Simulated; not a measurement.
**Band structure of Ta$_{2}$C**

```
Ta C
1.0
     3.10590    0.00000    0.00000
    -1.55295    2.68979    0.00000
     0.00000    0.00000    4.94640
Ta C
2 1
Direct
  0.33333 0.66667 0.25201
  0.66667 0.33333 0.74799
  0.00000 0.00000 0.00000
```

Atoms are numbered in the order listed.

The cell comes from COD entry 8101059, which wasn't checked; take it as a given geometry.

No spin–orbit coupling, which matters for the heavy atoms here.

All numbers below come from an electronic-structure code, DFT, LDA, all-electron LAPW, scalar-relativistic.

Settings: a Γ-centred 15×15×8 k mesh, Fermi–Dirac smearing of 0.03 eV, basis error target 1 meV/atom, no spin polarisation.

Points in fractions of the reciprocal vectors of this cell: Γ (0, 0, 0), M (0.5, 0, 0), K (0.333, 0.333, 0), A (0, 0, 0.5), L (0.5, 0, 0.5), H (0.333, 0.333, 0.5). The path runs Γ–M–K–Γ–A–L–H–A–L. Energies are in eV from the Fermi level; (×n) counts levels within 4 meV of each other, which need not be degenerate by symmetry.

Problem. Metal or insulator at this level of theory?

Solution. No gap opens: metallic or semimetallic.

Problem. Tabulate bands 43 to 49, counted from the lowest band of the run, along the path.

Solution. 
| k (1/Å) | point | band 43 | band 44 | band 45 | band 46 | band 47 | band 48 | band 49 |
| --- | --- | --- | --- | --- | --- | --- | --- | --- |
| 0.00 | Γ | -3.57 | -2.89 | -0.03 | 0.49 | 0.49 | 1.11 | 1.11 |
| 0.17 |  | -3.55 | -2.59 | 0.02 | 0.11 | 0.63 | 0.82 | 0.92 |
| 0.33 |  | -3.53 | -2.36 | -0.80 | 0.00 | 0.73 | 0.80 | 1.06 |
| 0.50 |  | -3.56 | -2.43 | -1.48 | -0.44 | 0.84 | 1.36 | 1.73 |
| 0.67 |  | -3.67 | -2.81 | -1.79 | -0.67 | 1.32 | 2.04 | 2.59 |
| 0.83 |  | -3.82 | -3.25 | -1.81 | -0.59 | 2.07 | 2.72 | 3.53 |
| 1.00 |  | -3.93 | -3.56 | -1.75 | -0.34 | 2.93 | 3.16 | 4.32 |
| 1.17 | M | -3.97 | -3.67 | -1.72 | -0.22 | 3.29 | 3.41 | 4.60 |
| 1.26 |  | -4.04 | -3.59 | -1.73 | -0.29 | 3.15 | 3.34 | 4.85 |
| 1.36 |  | -4.18 | -3.41 | -1.77 | -0.48 | 2.95 | 3.15 | 4.76 |
| 1.46 |  | -4.15 | -3.17 | -1.83 | -0.76 | 2.87 | 2.88 | 4.43 |
| 1.55 |  | -4.05 | -2.90 | -1.87 | -1.08 | 2.61 | 2.91 | 4.01 |
| 1.65 |  | -3.94 | -2.66 | -1.88 | -1.38 | 2.41 | 2.99 | 3.63 |
| 1.75 |  | -3.85 | -2.51 | -1.83 | -1.60 | 2.37 | 2.86 | 3.55 |
| 1.84 | K | -3.81 | -2.47 | -1.74 | -1.74 | 2.55 | 2.55 | 3.62 |
| 2.03 |  | -3.93 | -2.54 | -1.90 | -1.57 | 2.20 | 3.27 | 3.56 |
| 2.23 |  | -4.17 | -2.61 | -2.20 | -1.32 | 2.11 | 2.69 | 3.61 |
| 2.42 |  | -4.05 | -2.55 | -2.29 | -0.96 | 1.60 | 1.99 | 3.66 |
| 2.61 |  | -3.74 | -2.40 | -1.86 | -0.51 | 0.86 | 1.37 | 2.42 |
| 2.81 |  | -3.56 | -2.33 | -1.06 | 0.00 | 0.54 | 0.86 | 1.34 |
| 3.00 |  | -3.55 | -2.53 | -0.09 | 0.13 | 0.69 | 0.78 | 0.85 |
| 3.19 | Γ | -3.57 | -2.89 | -0.03 | 0.49 | 0.49 | 1.11 | 1.11 |
| 3.28 |  | -3.58 | -2.86 | -0.09 | 0.44 | 0.44 | 1.16 | 1.16 |
| 3.37 |  | -3.62 | -2.78 | -0.25 | 0.30 | 0.30 | 1.32 | 1.32 |
| 3.46 |  | -3.67 | -2.63 | -0.48 | 0.12 | 0.12 | 1.60 | 1.60 |
| 3.55 |  | -3.72 | -2.44 | -0.74 | -0.04 | -0.04 | 1.96 | 1.96 |
| 3.64 |  | -3.77 | -2.21 | -1.03 | -0.18 | -0.18 | 2.36 | 2.36 |
| 3.74 |  | -3.80 | -1.95 | -1.32 | -0.26 | -0.26 | 2.73 | 2.73 |
| 3.83 | A | -3.81 | -1.76 | -1.52 | -0.29 | -0.29 | 2.91 | 2.91 |
| 3.99 |  | -3.78 | -1.71 | -1.66 | -0.47 | -0.16 | 2.76 | 2.79 |
| 4.16 |  | -3.69 | -2.04 | -1.53 | -0.91 | 0.20 | 2.61 | 2.63 |
| 4.33 |  | -3.60 | -2.38 | -1.64 | -1.11 | 0.72 | 2.47 | 2.59 |
| 4.49 |  | -3.54 | -2.54 | -2.02 | -0.92 | 1.21 | 2.07 | 2.82 |
| 4.66 |  | -3.52 | -2.39 | -2.15 | -0.73 | 1.47 | 1.73 | 3.25 |
| 4.83 |  | -3.53 | -2.46 | -1.57 | -0.72 | 1.54 | 1.57 | 3.98 |
| 4.99 | L | -3.54 | -2.50 | -1.07 | -0.93 | 1.55 | 1.56 | 4.23 |
| 5.09 |  | -3.70 | -2.40 | -1.10 | -0.81 | 0.92 | 2.21 | 4.03 |
| 5.19 |  | -4.06 | -2.18 | -1.16 | -0.52 | 0.34 | 2.86 | 3.63 |
| 5.28 |  | -4.39 | -1.91 | -1.24 | -0.17 | -0.14 | 3.21 | 3.46 |
| 5.38 |  | -4.28 | -1.61 | -1.33 | -0.59 | 0.25 | 2.84 | 3.57 |
| 5.48 |  | -4.17 | -1.40 | -1.34 | -0.87 | 0.64 | 2.51 | 3.15 |
| 5.57 |  | -4.10 | -1.46 | -1.16 | -1.02 | 1.04 | 2.28 | 2.74 |
| 5.67 | H | -4.08 | -1.49 | -1.07 | -1.07 | 1.24 | 2.36 | 2.36 |
| 5.86 |  | -4.15 | -1.40 | -1.24 | -1.08 | 0.85 | 1.82 | 3.54 |
| 6.05 |  | -4.30 | -1.73 | -1.18 | -1.14 | 0.48 | 1.53 | 3.55 |
| 6.25 |  | -4.32 | -1.98 | -1.35 | -1.23 | 0.45 | 1.67 | 2.78 |
| 6.44 |  | -4.02 | -1.99 | -1.53 | -1.36 | 0.58 | 2.18 | 2.20 |
| 6.63 |  | -3.77 | -2.02 | -1.51 | -1.08 | 0.30 | 2.27 | 2.64 |
| 6.82 |  | -3.77 | -1.73 | -1.67 | -0.52 | -0.12 | 2.71 | 2.76 |
| 7.02 | A | -3.81 | -1.76 | -1.52 | -0.29 | -0.29 | 2.91 | 2.91 |

Timing: the run behind this (3 atoms in its input) took 3.3 min of wall time on one thread of Arm Neoverse V2, with a peak memory of 1.2 GiB. The command was `dft run input.yaml --threads 1 --pin off --max-ram 4096MiB --backend cpu --events-out ev --progress --plain --runs-dir out`. The host was shared with other jobs. The program was a development build.
